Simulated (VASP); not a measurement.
LiHF2, 4 atoms in the cell. The structure is monoclinic, space group C2/m (No. 12). The conventional cell has a = 5.095 Å, b = 3.070 Å, c = 4.903 Å, α = 90.00°, β = 121.02°, γ = 90.00°. Around Li (site symmetry 2/m) lie 6 F at 2.00 to 2.04 Å. Around H (site symmetry 2/m) lie 2 F at 1.14 Å. F (site symmetry m) has 1 H at 1.14 Å as nearest neighbours. The cell comes from a database or a generator and needn't be the stable form of this composition.

| Item | Value |
| --- | --- |
| Program | VASP 6.6.1 |
| Task | relaxation of cell and atoms |
| Functional | PBEsol |
| Potentials or basis | VASP PAW PBE potentials, release 64 (Li_sv, H, F) |
| Cutoff | 600 eV |
| k mesh | 8 × 8 × 6 |
| Occupations | fermi-dirac, width 0.03 eV |
| Spin | no spin polarisation |
| Dipole correction | no |
| Further INCAR settings | ALGO = Fast; EDIFF = 1e-06; IBRION = 2; EDIFFG = -0.01; NSW = 100; ISIF = 3 |

Potentials or basis: VASP PAW PBE potentials, release 64 (Li_sv, H, F).

The run is started by

```console
$ cat potpaw_PBE.64/Li_sv/POTCAR potpaw_PBE.64/H/POTCAR potpaw_PBE.64/F/POTCAR > POTCAR
$ mpirun -np 1 vasp_std > vasp.out
```

Hardware: 1 thread of Intel(R) Xeon(R) 6975P-C (Granite Rapids) (shared host).

Estimate the wall time of this run.

It took 9.4 min on 1 thread of Intel(R) Xeon(R) 6975P-C (Granite Rapids) (shared host), peak memory 0.21 GiB. Counts: scf iterations 312, k points 114, ion steps 40.
